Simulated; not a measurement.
## Point defect: In on a Ga site in InGaP2

Computed with DFT PBE, scalar-relativistic, plane waves, PAW. (420 eV cutoff, 2×2×2 k-mesh, shifted by half a step, Gaussian smearing of 0.01 eV, no spin polarisation)

Host crystal, relaxed:

```
In Ga P
1.0
     2.02667    1.17010    6.64533
    -2.02667    1.17010    6.64533
     0.00000   -2.34019    6.64533
In Ga P
1 1 2
Direct
  0.50053 0.50053 0.50053
  0.00022 0.00022 0.00022
  0.11949 0.11949 0.11949
  0.62976 0.62976 0.62976
```

Supercell of 28 atoms, rows in host cell vectors: 1 -2 0; -2 0 1; 0 1 -2. Atoms relax at the host's cell from a start displaced at random by 0.05 Å near the defect, so other minima may exist. The cell is small, so energies carry finite-size errors of tenths of an eV. The host's Kohn–Sham gap is 0.53 eV.

Defect: In on a Ga site, charge 0.

Command:

```bash
dft run input.yaml --threads 4 --pin off --max-ram 10240MiB --backend cpu --events-out ev --progress --plain --runs-dir out
```

The input:

```yaml
crystal:
  lattice:
    - [6.0800048153, -1.1700974722, -6.6453272007]
    - [-4.0533365435, -4.680389889, -6.6453272007]
    - [-2.0266682718, 5.8504873613, -6.6453272007]
  atoms:
    - { symbol: In, position: [0.2137603527, 0.3566174955, 0.928046067] }
    - { symbol: In, position: [0.928046067, 0.2137603527, 0.3566174955] }
    - { symbol: In, position: [0.6423317812, 0.0709032098, 0.7851889241] }
    - { symbol: In, position: [0.3566174955, 0.928046067, 0.2137603527] }
    - { symbol: In, position: [0.0709032098, 0.7851889241, 0.6423317812] }
    - { symbol: In, position: [0.7851889241, 0.6423317812, 0.0709032098] }
    - { symbol: In, position: [0.4994746384, 0.4994746384, 0.4994746384] }
    - { symbol: In, position: [0.7129671564, 0.8485333589, 0.422043284] }
    - { symbol: Ga, position: [0.4283520974, 0.7140663831, 0.8569235259] }
    - { symbol: Ga, position: [0.1426378117, 0.5712092402, 0.2854949545] }
    - { symbol: Ga, position: [0.8569235259, 0.4283520974, 0.7140663831] }
    - { symbol: Ga, position: [0.5712092402, 0.2854949545, 0.1426378117] }
    - { symbol: Ga, position: [0.2854949545, 0.1426378117, 0.5712092402] }
    - { symbol: Ga, position: [0.9997806688, 0.9997806688, 0.9997806688] }
    - { symbol: P, position: [0.596181741, 0.7345938758, 0.3001498531] }
    - { symbol: P, position: [0.3090805074, 0.5947947931, 0.737651936] }
    - { symbol: P, position: [0.0233662217, 0.4519376503, 0.1662233645] }
    - { symbol: P, position: [0.737651936, 0.3090805074, 0.5947947931] }
    - { symbol: P, position: [0.4519376503, 0.1662233645, 0.0233662217] }
    - { symbol: P, position: [0.1662233645, 0.0233662217, 0.4519376503] }
    - { symbol: P, position: [0.8805090788, 0.8805090788, 0.8805090788] }
    - { symbol: P, position: [0.0845223283, 0.2273794711, 0.7988080426] }
    - { symbol: P, position: [0.8026005587, 0.072623671, 0.2315726118] }
    - { symbol: P, position: [0.5136520477, 0.9478815007, 0.6547816095] }
    - { symbol: P, position: [0.2273794711, 0.7988080426, 0.0845223283] }
    - { symbol: P, position: [0.9365240429, 0.6576613432, 0.5132350545] }
    - { symbol: P, position: [0.6559508997, 0.5130937568, 0.9416651854] }
    - { symbol: P, position: [0.370236614, 0.370236614, 0.370236614] }
  host:
    lattice:
      - [2.0266682718, 1.1700974722, 6.6453272007]
      - [-2.0266682718, 1.1700974722, 6.6453272007]
      - [0.0, -2.3401949445, 6.6453272007]
    atoms:
      - { symbol: In, position: [0.5005253616, 0.5005253616, 0.5005253616] }
      - { symbol: Ga, position: [0.0002193312, 0.0002193312, 0.0002193312] }
      - { symbol: P, position: [0.1194909212, 0.1194909212, 0.1194909212] }
      - { symbol: P, position: [0.629763386, 0.629763386, 0.629763386] }
basis:
  ecutwfc: 420
  xc_grid: 2
kpoints:
  mp_grid: { grid: [2, 2, 2], shift: [0.5, 0.5, 0.5] }
hamiltonian:
  xc: pbe
scf:
  occupations: { method: gaussian, width: 0.01 }
output:
  forces: true
  stress: false
  eigenvalues: true
  charged_corrections: { defect_position: [0.71406638, 0.85692353, 0.4283521] }
  write_density: true
  write_potential: true
  elf: true
  volumetric_format: npy
relax:
  adjacent_minimum: "off"
  f_tol: 0.025
  max_steps: 45
```

From the output:

```
Warning: RAYON_NUM_THREADS=4 ignored (pool sized by the plan → 4); use --threads N
Crystal: 28 atoms, lattice volume = 661.866 Å³
Basis set: ecut = 420 eV, 12899 PW (Γ), exchange–correlation on 128×128×128 points (8 copies of the dense FFT grid, shifted against one another)
Bands: 154, of which v1, the nominal top of the filled ones, is band 126 counted from 1 (125 counted from 0)
Symmetry: 1 space group operations
Space group: P1 (ITA 1), of the structure as read, at distance tolerance 8.7e-5 Å
k-points: 4 of 8 (time reversal used)
relax step   1: F+E_penalty+E_count = -78067.87080992 eV  Δ(F+E_penalty+E_count) = +0.000e0 eV  max|allowed force component| = 2.116e0 eV/Å  Δτ_max = 0.0000 Å
relax step   2: F+E_penalty+E_count = -78068.46654753 eV  Δ(F+E_penalty+E_count) = -5.957e-1 eV  max|allowed force component| = 2.315e-1 eV/Å  Δτ_max = 0.1949 Å
relax step   3: F+E_penalty+E_count = -78068.49073259 eV  Δ(F+E_penalty+E_count) = -2.419e-2 eV  max|allowed force component| = 2.962e-2 eV/Å  Δτ_max = 0.0456 Å
relax step   4: F+E_penalty+E_count = -78068.49134563 eV  Δ(F+E_penalty+E_count) = -6.130e-4 eV  max|allowed force component| = 2.016e-3 eV/Å  Δτ_max = 0.0064 Å
SCF converged after 5 iterations
Free energy (F): -78068.491346 eV
E sigma→0 (E₀):  -78068.491346 eV
Fermi energy:    7.285472 eV
```

The relaxation gained 0.62 eV in 4 steps. Time: 2.5 min on 4 threads of Arm Neoverse N1 (shared host), peak memory 2.1 GiB.